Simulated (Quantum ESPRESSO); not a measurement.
Write an ASE script for Quantum ESPRESSO 7.5 that does the following.

```yaml
Task: single point
Functional: PBEsol
Potentials_or_basis: GBRV 1.5 PBEsol
Cutoff: 612 eV
Density_cutoff: 4898 eV
k_mesh: 9 × 9 × 9
Occupations: fermi-dirac, width 0.05 eV
Spin: collinear spin, ferromagnetic start
Starting_moments: "[0.6, 4.0] μB"
Mixing_beta: 0.3
Most_SCF_iterations: 120
SCF_threshold: 4e-10 Ry
```

Crystal: MnRh.

```
Rh Mn
1.0
     3.04400    0.00000    0.00000
     0.00000    3.04400    0.00000
     0.00000    0.00000    3.04400
Rh Mn
1 1
Direct
  0.50000 0.50000 0.50000
  0.00000 0.00000 0.00000
```

The input as run:

run.py

```python
import numpy as np
from ase.calculators.espresso import Espresso, EspressoProfile
from ase import Atoms

atoms = Atoms(['Rh', 'Mn'],
              cell=[[3.044, 0.0, 0.0], [0.0, 3.044, 0.0], [0.0, 0.0, 3.044]],
              scaled_positions=[[0.5, 0.5, 0.5], [0.0, 0.0, 0.0]],
              pbc=True)
atoms.set_initial_magnetic_moments([0.6, 4.0])

input_data = {
    'control': {'calculation': 'scf', 'prefix': 'pwscf', 'outdir': './tmp', 'tprnfor': True, 'tstress': True, 'disk_io': 'nowf'},
    'system': {'ecutwfc': 45.0, 'ecutrho': 360.0, 'nbnd': 25, 'occupations': 'smearing', 'smearing': 'fd', 'degauss': 0.00367493, 'nspin': 2},
    'electrons': {'conv_thr': 4e-10, 'electron_maxstep': 120, 'mixing_beta': 0.3},
}
pseudopotentials = {'Mn': 'mn_pbesol_v1.5.uspp.F.UPF', 'Rh': 'rh_pbesol_v1.4.uspp.F.UPF'}
profile = EspressoProfile(command='mpirun -n 2 pw.x -nk 2', pseudo_dir='pseudo')
dft = Espresso(profile=profile, input_data=input_data, pseudopotentials=pseudopotentials, kpts=(9, 9, 9), koffset=(0, 0, 0))
atoms.calc = dft

print(f'energy {atoms.get_potential_energy():.8f} eV')
print('forces (eV/A)')
print(np.round(atoms.get_forces(), 6))
print('stress (eV/A^3, Voigt)')
print(np.round(atoms.get_stress(), 8))
print(f'Fermi level {dft.get_fermi_level():.4f} eV')
```

Potentials or basis: GBRV 1.5 PBEsol.

Run with:

```sh
$ OMP_NUM_THREADS=1 python run.py
```

Results of the run:

- Pressure: -10.0 GPa
- Band gap on the k mesh: none (metal or under the smearing width)
- Net moment: 4.08 μB per cell
- Absolute moment: 4.13 μB per cell
- Site moments: Rh +0.50; Mn +3.48 μB
- Valence electrons inside the program's atomic spheres: Rh 13.04; Mn 13.47

It took 36 s on 2 MPI ranks on Intel(R) Xeon(R) Processor @ 2.50GHz (Skylake/Cascade Lake), on a shared host, peak memory 0.32 GiB a rank.
